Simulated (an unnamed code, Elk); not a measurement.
AlFe: Fourier components of the all-electron density

```
Al Fe
1.0
     2.84551    0.00000    0.00000
     0.00000    2.84551    0.00000
     0.00000    0.00000    2.84551
Al Fe
1 1
Direct
  0.00000 0.00000 0.00000
  0.50000 0.50000 0.50000
```

Atom numbers follow the list: Al1, Fe2.

The conventional cell has a = 2.846 Å, b = 2.846 Å, c = 2.846 Å, α = 90.00°, β = 90.00°, γ = 90.00°. Al (atom 1) has 8 Fe at 2.46 Å as nearest neighbours. Fe (atom 2) has 8 Al at 2.46 Å as nearest neighbours.

The cell is the one relaxed in the Materials Project (mp-2658), not relaxed further here; entries there can be hypothetical.

Runs of this kind can end on a higher state of the open shell or of the magnetic order, so this needn't be the ground state of the method.

Computed with DFT, PBE, all-electron APW+lo, Dirac cores, scalar-relativistic bands (Elk 11.2.3 with local patches).

Numerical set-up: a Γ-centred 10×10×10 k mesh, Fermi–Dirac smearing of 0.0816 eV, R·Kmax = 8 on the mean sphere radius, lmax = 10, spin-polarised from start moments Fe2 up, ending with a cell moment of 0.70 μB; Elk's stock basis has no local orbital for empty d or f shells, so empty levels can lie too high; the unnamed code's LAPW agrees with Elk's plain run of this crystal in finding no gap and within 0.2 μB a magnetic atom in the moment (where the two part, Elk's levels and gaps are left out).

|F| is in electrons for the cell listed above (2 atoms), for atoms at rest (no thermal factor, no anomalous dispersion); h k l refer to that cell's reciprocal vectors, one member of each set of equal d and |F|. The magnetic column is the Fourier component of the spin density alone, without orbital moment.

```csv
h k l,count,d (Å),sin θ/λ (1/Å),F modulus (e),magnetic F modulus (μB)
1 0 0,6,2.8455,0.176,11.43,0.580
0 1 -1,12,2.0121,0.248,26.67,0.432
1 1 -1,8,1.6429,0.304,8.72,0.334
2 0 0,6,1.4228,0.351,22.36,0.240
1 0 2,24,1.2725,0.393,7.14,0.207
1 1 2,24,1.1617,0.430,?,?
0 2 -2,12,1.0060,0.497,?,?
1 2 -2,24,0.9485,0.527,5.60,0.114
0 3 0,6,0.9485,0.527,5.48,0.066
3 0 -1,24,0.8998,0.556,15.56,0.059
3 1 1,24,0.8580,0.583,?,?
2 -2 2,8,0.8214,0.609,14.33,0.076
```

Fill in the row 3 1 1.

|F| = 5.14 e, magnetic 0.060 μB.

Fill in the row 1 1 2.

|F| = 19.50 e, magnetic 0.178 μB.

Fill in the row 0 2 -2.

|F| = 17.31 e, magnetic 0.124 μB.

What is F(000)?

The number of electrons in the cell, 39.

Wall-clock with 2 atoms in the input: unnamed code, 52 s, on one thread (processor not recorded). The unnamed code was a development build.
